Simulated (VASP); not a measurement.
CaCN2:

```
Ca N C
1.0
     1.90721    1.10113    4.61109
    -1.90721    1.10113    4.61109
     0.00000   -2.20225    4.61109
Ca N C
1 2 1
Direct
  0.00000 0.00000 0.00000
  0.37000 0.37000 0.37000
  0.63000 0.63000 0.63000
  0.50000 0.50000 0.50000
```

| Item | Value |
| --- | --- |
| Program | VASP 6.6.1 |
| Task | single point |
| Functional | PBE |
| Potentials or basis | VASP PAW PBE potentials, release 64 (Ca_sv, N, C) |
| Cutoff | 520 eV |
| k mesh | 8 × 8 × 8 |
| Occupations | fermi-dirac, width 0.05 eV |
| Spin | no spin polarisation |

On this cell: pressure -3.4 GPa; largest force 9.152 eV/Å; band gap on the k mesh none (metal or under the smearing width).

The same run follows on a disturbed copy (atoms moved at random, drawn with an rms of 0.05 Å):

```xyz
4
Lattice="1.9072 1.1011 4.6111 -1.9072 1.1011 4.6111 0.0000 -2.2023 4.6111" Properties=species:S:1:pos:R:3 pbc="T T T"
Ca    0.0319    0.0234   -0.0244
N     0.0372   -0.0213    5.1073
N    -0.0136   -0.0192    8.7319
C    -0.0401    0.0107    6.9083
```

Question: What changes?

Answer: The energy (extrapolated to zero smearing) moves by +72.2 meV/atom; pressure -2.6 GPa; largest force 9.098 eV/Å; band gap on the k mesh none (metal or under the smearing width).

Forces on the atoms (eV/Å):
```
Ca  -0.406 -0.749  0.002
N   -0.219  0.462  9.083
N    0.337  0.459 -8.769
C    0.289 -0.171 -0.316
```

Stress tensor (GPa, compression positive):
```
 25.50   1.97   0.30
  1.97  25.57  -0.03
  0.30  -0.03 -58.90
```

Caveats: forces of over 1 eV/Å show positions far from the minimum, so gaps and moduli don't describe the material at rest (some runs).

Run times: of two timed runs behind this (PBE single point; inputs of 4 atoms), the shorter took 3.2 min of wall time and the longer 11 min, on one MPI rank of Intel Xeon Platinum 8488C (Sapphire Rapids). Launch command: `mpirun -np 1 vasp_std > vasp.out`. The hosts were shared with other jobs, which can slow a run.
